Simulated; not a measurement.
# Ti2Co (Fd-3m): equation of state

An exercise on one series of results from a longer session: the logs are not shown, and one member is left open.

Program: an electronic-structure code. Level of theory: DFT r²SCAN, scalar-relativistic, plane waves, PAW. These are calculated values, not measurements.

3 further runs of the same task are left out: 3 that didn't finish. Runs told in other sessions of the task aren't counted.

## The system as given

Symmetry: Fd-3m, No. 227, cubic system. Conventional cell: a = 7.149 Å, b = 7.149 Å, c = 7.149 Å, α = 90.00°, β = 90.00°, γ = 90.00°. Around Ti (site symmetry -3m) lie 6 Ti at 2.53 Å and 6 Co at 2.96 Å. Co (site symmetry -43m) has 12 Ti at 2.96 Å and 4 Co at 3.10 Å in its first shell of neighbours.

Coordinates:

```
CELL_PARAMETERS angstrom
0.00000 3.57467 3.57467
3.57467 0.00000 3.57467
3.57467 3.57467 0.00000
ATOMIC_POSITIONS crystal
Ti 0.12500 0.12500 0.12500
Ti 0.62500 0.12500 0.12500
Ti 0.12500 0.12500 0.62500
Ti 0.12500 0.62500 0.12500
Co 0.50000 0.50000 0.50000
Co 0.75000 0.75000 0.75000
```

This cell comes from an earlier session at r²SCAN: 15.226 Å³/atom at 0.00 GPa, on a 8×8×8 mesh.

Volume factors to run: 0.980, 1.020, 0.960, 1.040, 1.070.

The first run:

The input, input.yaml:

```yaml
crystal:
  lattice:
    - [0.0, 3.5506812882, 3.5506812882]
    - [3.5506812882, 0.0, 3.5506812882]
    - [3.5506812882, 3.5506812882, 0.0]
  atoms:
    - { symbol: Ti, position: [0.125, 0.125, 0.125] }
    - { symbol: Ti, position: [0.625, 0.125, 0.125] }
    - { symbol: Ti, position: [0.125, 0.125, 0.625] }
    - { symbol: Ti, position: [0.125, 0.625, 0.125] }
    - { symbol: Co, position: [0.5, 0.5, 0.5], spin: 2.1 }
    - { symbol: Co, position: [0.75, 0.75, 0.75], spin: 2.1 }
basis:
  ecutwfc: 500
  ecutrho_ratio: 4
kpoints:
  mp_grid: { grid: [8, 8, 8] }
hamiltonian:
  xc: r2scan
scf:
  occupations: { method: gaussian, width: 0.05 }
output:
  forces: true
  stress: true
  eigenvalues: true
  populations: true
magnetization:
  spin_polarized: true
```

Started as:

```
> dft run input.yaml --threads 4 --pin off --max-ram 7168MiB --backend cpu --events-out ev --progress --plain --runs-dir out
```

Steps of the session up to this table: Volume × 0.980; At 1.020 of the relaxed volume; Volume × 0.960; Volume × 1.040; Scaling the volume by 1.070.

One of the session's tables, all rows but one given; the rest of the session is left out.

It belongs to the step «Energy and pressure against volume». 

```
volume (Å³/atom)  energy (meV/atom)  pressure (GPa)  moment of atom 5 (μB)
          14.617               7.34            4.12                   1.86
          14.922               1.81            1.91                   1.89
          15.226               0.00            0.00                   1.91
          15.531                  ?               ?                      ?
          15.835               6.67           -3.44                   1.96
          16.292              19.56           -5.56                   2.00
```

Estimate the missing values for volume (Å³/atom) = 15.531.

Worked estimate for «energy (meV/atom)». A straight line through the neighbours (15.226, 0.00) and (15.835, 6.67) gives 0.00 + (6.67 − 0.00) × (15.531 − 15.226) / (15.835 − 15.226) = 3.34; a parabola fitted to 4 rows on both sides gives 1.78.

The run gave: energy (meV/atom): 1.72; pressure (GPa): -1.82; moment of atom 5 (μB): 1.94. In «energy (meV/atom)» the line misses by +1.62 and the parabola by +0.06.

Limits of these values: Warnings in the runs' records: stability check not made, seeded moment not kept.

Time and hardware: 6 of the runs behind this (inputs of 6 atoms) needed 29 s to 2 min of wall time each (median 87 s), on 4 threads of Arm Neoverse V1. The hosts were shared with other jobs. The program was a development build.
